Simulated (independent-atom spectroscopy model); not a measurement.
## Electron backscattering and penetration of KSmS₂

Material: KSmS₂, density 3.931 g/cm³ (from a cell in the Crystallography Open Database). Monte Carlo simulation with 6000 electron tracks, free-atom Dirac elastic cross sections and the Joy-Luo stopping power; no straggling, secondaries or channelling.

Beam tilt 70° from the normal.

| beam (keV) | backscatter coefficient | mean exit energy / beam energy | depth holding 99 % of tracks (nm) | median deposition depth (nm) | radius holding 90 % of exits (nm) |
| --- | --- | --- | --- | --- | --- |
| 5 | 0.59 | 0.79 | 230 | 51 | 140 |
| 20 | 0.61 | 0.83 | 2100 | 520 | 1200 |
| 50 | 0.62 | 0.84 | 9400 | 2500 | 5300 |

Run: 2.0 s of CPU time on 1 thread of Intel(R) Xeon(R) Processor @ 2.60GHz (shared host), peak memory 0.87 GiB.
